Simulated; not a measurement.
**Ga2O3: Al on a Ga site**

Computed with a plane-wave PAW code (scalar-relativistic, PAW set soft_2): PBE, no spin polarisation, 420 eV cutoff, k-mesh 2×2×2 shifted by half a step.

The relaxed host crystal (Kohn–Sham gap 2.01 eV):

```
CELL_PARAMETERS angstrom
6.22706 -1.54163 0.00623
6.22706 1.54163 0.00623
-1.39797 0.00000 5.70892
ATOMIC_POSITIONS crystal
Ga 0.34150 0.34150 0.68582
Ga 0.65850 0.65850 0.31418
Ga 0.91007 0.91007 0.20527
Ga 0.08993 0.08993 0.79473
O 0.50397 0.50397 0.74331
O 0.49603 0.49603 0.25669
O 0.82630 0.82630 0.43566
O 0.17370 0.17370 0.56434
O 0.16351 0.16351 0.10920
O 0.83649 0.83649 0.89080
```

Supercell of 40 atoms, rows of the matrix [[0,-1,-1],[-2,1,0],[-2,2,-1]] times the cell vectors; Al on a Ga site at (0.341, 0.341, 0.686) in fractions of the cell above. Atoms are relaxed at the host's cell.

Problem. How does the lattice relax around the defect, and where do the electrons go?

Solution. Distances from the Al atom (Å), by shell of the perfect crystal:

| shell | perfect crystal | relaxed, charge 0 |
| --- | --- | --- |
| 3 O | 1.97 | 1.91 |
| 1 O | 2.04 | 1.98 |
| 2 O | 2.11 | 2.03 |
| 2 Ga | 3.08 | 3.07 |

```
charge  gap of the cell on the mesh (eV)           carriers
     0                              2.98  none in the bands
```

On this mesh the host's own supercell has a gap of 2.96 eV.

Formation energy of the neutral defect: -2.86 eV, taking atoms from and to the elements' standard states (no corrections for gases), so it belongs to those chemical potentials alone.

A negative value doesn't mean that the atoms enter by themselves: with the elements as reservoirs, compounds of them would form first.

Caveats: semilocal functionals make gaps too small, which shifts levels too; small supercell, so energies and levels can be off by tenths of an eV; only one start was made, so other minima are possible.

Timing: 4 of the runs behind this (inputs of 10 to 40 atoms) needed 9.2 to 68 s of wall time each, on 8 threads of Arm Neoverse V1. Among them: PBE single point (40 atoms), 9.2 s; PBE cell relaxation (10 atoms), 39 s; PBE relaxation (40 atoms), 68 s. Launch command: `dft run input.yaml --threads 8 --pin off --max-ram 16384MiB --backend cpu --events-out ev --progress --plain --runs-dir out`. This isn't a like-for-like benchmark. The machines were shared, so the times are rough. The program was a development build.
